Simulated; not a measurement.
**Gradients and hyperfine constants around a point defect in SiS2 with Cr replacing Si**

Defect: Cr replacing Si, cell charge -1, 36 atoms; a supercell of SiS2 (space group Ibam) built from a Materials Project structure (computed, not necessarily an observed phase), with all atoms left at the host's positions.

```
CELL_PARAMETERS angstrom
-2.87469 4.91045 8.32306
5.74938 -9.82090 0.00000
5.74938 9.82090 -5.54871
ATOMIC_POSITIONS crystal
Cr 0.50000 0.25000 0.00000
Si 0.50000 0.25000 0.50000
Si 0.83333 0.91667 0.00000
Si 0.83333 0.91667 0.50000
Si 0.16667 0.58333 0.00000
Si 0.16667 0.58333 0.50000
Si 0.16667 0.08333 0.00000
Si 0.16667 0.08333 0.50000
Si 0.50000 0.75000 0.00000
Si 0.50000 0.75000 0.50000
Si 0.83333 0.41667 0.00000
Si 0.83333 0.41667 0.50000
S 0.56110 0.23746 0.34165
S 0.56110 0.23746 0.84165
S 0.89444 0.90413 0.34165
S 0.89444 0.90413 0.84165
S 0.22777 0.57079 0.34165
S 0.22777 0.57079 0.84165
S 0.10556 0.09587 0.15835
S 0.10556 0.09587 0.65835
S 0.43890 0.76254 0.15835
S 0.43890 0.76254 0.65835
S 0.77223 0.42921 0.15835
S 0.77223 0.42921 0.65835
S 0.30461 0.99396 0.45691
S 0.30461 0.99396 0.95691
S 0.63794 0.66062 0.45691
S 0.63794 0.66062 0.95691
S 0.97127 0.32729 0.45691
S 0.97127 0.32729 0.95691
S 0.36206 0.33938 0.04309
S 0.36206 0.33938 0.54309
S 0.69539 0.00604 0.04309
S 0.69539 0.00604 0.54309
S 0.02873 0.67271 0.04309
S 0.02873 0.67271 0.54309
```

Atom numbers follow the list; atoms alike are taken as one site, whose name carries the number of the first.

The defect sits at fractional position (0.5000, 0.2500, 0.0000).

Level of theory: DFT, PBE, plane waves and PAW, scalar-relativistic, collinear spin, 420 eV cutoff, Γ-centred 3×3×2 k-points, Fermi–Dirac smearing 0.01 eV, cell charge -1. Start moments as typed (μB): 3 on each Cr, none on the rest.

Conventions: |V_zz| ≥ |V_yy| ≥ |V_xx|, η = (V_xx − V_yy)/V_zz, C_Q = eQV_zz/h.

Moments used: Q(53Cr) = -150.0 mb; Q(33S) = -69.40 mb. A dash for C_Q marks nuclei without such a moment.

A_iso = (2μ₀/3) g_e μB g_N μN ρ_s(0)/(2S h), the Fermi-contact part, from the all-electron spin density at the nucleus; none is given for heavy atoms that carry spin.

The last gradient column comes from a run on the pure host: its own cell of 6 atoms at the same lattice, PBE, 8×8×8 k-points, atoms as given. Small differences can come from the two k-meshes. The host run has forces up to 0.3 eV/Å, so its positions are off equilibrium and its gradients hang on them.

(1) What gradients do the nuclei at and around the defect feel?

## Answers

(1) The cell carries 3 unpaired electrons (S = 3/2).

| site | atoms alike | distance (Å) | to the next image (Å) | V_zz (10²¹ V/m²) | η | C_Q (MHz) | V_zz (η) in the pure host | m (μB) | A_iso (MHz) |
| --- | --- | --- | --- | --- | --- | --- | --- | --- | --- |
| Cr | 1 | 0.00 | 10.08 | 2.52 | 0.22 | -9.12 | Si -0.50 (0.35) | 2.14 | 17.1 (53Cr) |
| S26 | 2 | 2.13 | 8.08 | 9.85 | 0.31 | -16.5 | -12.82 (0.67) | 0.00 | 3.0 (33S) |
| S14 | 2 | 2.13 | 8.87 | 9.73 | 0.33 | -16.3 | -12.82 (0.67) | 0.00 | 2.7 (33S) |
| Si7 | 1 | 2.77 | 7.95 | 1.15 | 0.10 | – | -0.50 (0.35) | 0.03 | -76.2 (29Si) |
| Si11 | 1 | 2.77 | 7.95 | 1.00 | 0.10 | – | -0.50 (0.35) | 0.03 | -70.9 (29Si) |
| S28 | 2 | 4.38 | 7.12 | -12.61 | 0.68 | 21.2 | -12.82 (0.67) | 0.00 | 0.4 (33S) |
| Si10 | 1 | 6.38 | 6.38 | -0.51 | 0.47 | – | -0.50 (0.35) | 0.00 | -0.7 (29Si) |
| S32 | 1 | 6.43 | 6.92 | -12.94 | 0.66 | 21.7 | -12.82 (0.67) | 0.00 | 0.1 (33S) |

The nearest sites are listed, then the nearest (where missing) and the farthest of each element: 8 of 31 sites, with |V_zz| up to 13.11 on the others.

Against the pure host, among the host's own atoms, the gradient tensor moves most on S26 at 2.13 Å, by 10.91 along its most changed direction (V_zz from -12.82 to 9.85, now along another axis); on S32, the farthest listed (6.43 Å), it moves by 0.12. On S26, S14, Si7 and Si11 the largest value lies along another axis than in the host, so the two V_zz can't be compared directly.

The impurity has 4 S at 2.13 Å.

The defect repeats with the cell of 36 atoms, so it feels its images. Si10 and S32 lie about as near to a second image as to the first, so V_zz and η there (zeros too) aren't those beside a lone defect. The shape of the repeated cell lowers the symmetry of the defect's site from 222 to 1, so η and the spread among like neighbours partly reflect the cell. A uniform background compensates the cell's charge. With a gap of 0.7 eV on this mesh, small gradients can still move by 0.1 × 10²¹ V/m² or more as the k-mesh gets denser. The neighbours have not yet relaxed around the defect (largest force 2.0 eV/Å), and relaxing can change the values around it severalfold. Semilocal functionals spread defect spins too far and underestimate core polarisation. Measured constants also hold orbital terms, which on transition-metal ions can be as large as the contact part and opposite in sign. On Cr A_iso is a small difference of large parts, and can be wrong severalfold and even in sign.

Time and hardware: of two timed runs behind this (inputs of 6 to 36 atoms), the shorter took 22 s of wall time and the longer 3.1 min, on 1 to 4 threads of Arm Neoverse V1 or Arm Neoverse V2. Launch command of the longer: `dft run input.yaml --threads 4 --pin off --max-ram 8192MiB --backend cpu --events-out ev --progress --plain --runs-dir out`. The machines were shared, so the times are rough. The program was a development build.
